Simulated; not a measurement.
Input and command of a calculation (plane waves; scalar-relativistic PAW potentials unless the input names others):

```yaml
crystal:
  lattice:
    - [1.8583908171, 1.0729424385, 13.2037594074]
    - [-1.8583908171, 1.0729424385, 13.2037594074]
    - [0.0, -2.145884877, 13.2037594074]
  atoms:
    - { symbol: Mg, position: [0.0, 0.0, 0.0] }
    - { symbol: Al, position: [0.2436548884, 0.2436548884, 0.2436548884] }
    - { symbol: Al, position: [0.7563451116, 0.7563451116, 0.7563451116] }
    - { symbol: S, position: [0.1141156232, 0.1141156232, 0.1141156232] }
    - { symbol: S, position: [0.8858843768, 0.8858843768, 0.8858843768] }
    - { symbol: S, position: [0.2984885283, 0.2984885283, 0.2984885283] }
    - { symbol: S, position: [0.7015114717, 0.7015114717, 0.7015114717] }
basis:
  ecutwfc: 420
kpoints:
  mp_grid: { grid: [12, 12, 12] }
hamiltonian:
  xc: pbe
scf:
  occupations: { method: gaussian, width: 0.02 }
  mixing: { preconditioner: local_kerker }
  convergence: { dr2_threshold: 1.0e-06 }
output:
  forces: true
  eigenvalues: true
  stress: true
```

```bash
dft run input.yaml --threads 1 --pin off --max-ram 2560MiB --backend cpu --events-out ev --progress --plain --runs-dir out
```

Abridged log:
```
Warning: scf.convergence.dr2_threshold = 1e-6 eV is looser than this run's default, which is 1e-7 eV or tighter. The error in the forces grows as the threshold's square root, so leave the key out unless less accurate forces are enough
Warning: output.stress: scf.convergence.dr2_threshold = 1e-6 eV is looser than the 7e-10 eV advised for a printed stress (1e-10 eV for each atom of the cell: 7). ...
Basis set: ecut = 420 eV, 3099 PW (Γ), FFT grids on a1−a3, a2−a3, a3, exchange–correlation on 50×50×180 points (8 copies of the dense FFT grid, shifted against one another)
Bands: 27, of which v1, the nominal top of the filled ones, is band 20 counted from 1 (19 counted from 0)
Symmetry: 12 space group operations
k-points: 189 of 1728
SCF iter   1: F=—  HF=-6615.283296 eV  |F-HF|=—  |Δ(HF+E_count)|=         —  Δρ=1.34e-3  dr2=1.43e-2  ethr=1.77e-3  ⟨swp⟩=7.1  Hψ=27601  notcnv=0  defer=4
SCF iter   2: F=—  HF=-6615.280259 eV  |F-HF|=—  |Δ(HF+E_count)|=   3.04e-3  Δρ=7.09e-4  dr2=1.80e-3  ethr=3.59e-5  ⟨swp⟩=3.0  Hψ=9189  notcnv=0  defer=500
SCF iter   3: F=—  HF=-6615.280128 eV  |F-HF|=—  |Δ(HF+E_count)|=   1.31e-4  Δρ=2.88e-4  dr2=1.94e-4  ethr=4.51e-6  ⟨swp⟩=2.0  Hψ=7106  notcnv=0  defer=311
automatic band count: iteration 3 solves 26 bands in place of 27: the levels show a gap, and the empty bands left out lie too high to hold charge; the band table lists the bands solved (type scf.n_extra_bands for more)
SCF iter   4: F=—  HF=-6615.280217 eV  |F-HF|=—  |Δ(HF+E_count)|=   8.89e-5  Δρ=5.59e-5  dr2=1.36e-5  ethr=4.85e-7  ⟨swp⟩=2.0  Hψ=6804  notcnv=0  defer=311
SCF iter   5: F=—  HF=-6615.280215 eV  |F-HF|=—  |Δ(HF+E_count)|=   2.33e-6  Δρ=1.69e-5  dr2=1.47e-6  ethr=3.39e-8  ⟨swp⟩=2.0  Hψ=8361  notcnv=0  defer=311
SCF iter   6: F=-6615.280214 eV  HF=-6615.280214 eV  |F-HF|=1.44e-8  |Δ(HF+E_count)|=   3.86e-7  Δρ=4.95e-6  dr2=5.68e-8  ethr=2.50e-9  ⟨swp⟩=9.3  Hψ=22273  notcnv=0
SCF 1 converged in 6 iterations: F = -6615.280214 eV  dr2 = 5.68e-8
SCF converged after 6 iterations
Free energy (F): -6615.280214 eV
Harris-Foulkes:  -6615.280214 eV  (|F-HF|=1.44e-8)
Internal energy: -6615.280214 eV  (E = F + TS)
E sigma→0 (E₀):  -6615.280214 eV
Fermi energy:    5.124941 eV
--- Forces (eV/Å), atoms counted from 1 ---
  atom   1  Mg     0.00000000     0.00000000     0.00000000
  atom   2  Al     0.00000000     0.00000000    -0.00010101
  atom   3  Al     0.00000000     0.00000000     0.00010101
  atom   4  S      0.00000000     0.00000000    -0.00048468
  atom   5  S      0.00000000     0.00000000     0.00048468
  atom   6  S      0.00000000     0.00000000    -0.00027801
  atom   7  S      0.00000000     0.00000000     0.00027801
--- Stress (GPa, compression-positive) ---
       -0.003597       0.000000       0.000000
        0.000000      -0.003597       0.000000
        0.000000       0.000000       0.006303
  P = ⅓ Tr σ = -0.0003 GPa (-0.003 kbar)
```

Apart from outputs, empty bands and the relaxation, which only the reference makes, the input differs from a reference run on usual settings in scf.mixing.preconditioner: not typed → "local_kerker"; scf.convergence.dr2_threshold: not typed → 1e-06. The reference, at the same geometry, ended its own course with pressure 0.00 GPa, largest force 0.000 eV/Å, gap on the mesh 2.00 eV. This run converged in 6 SCF iterations with an energy at zero smearing within 0.01 meV/atom of the reference's, pressure 0.00 GPa, largest force 0.000 eV/Å, gap on the mesh 2.00 eV.

It took 36 s on 1 thread of Arm Neoverse V2, on a shared host, peak memory 0.77 GiB.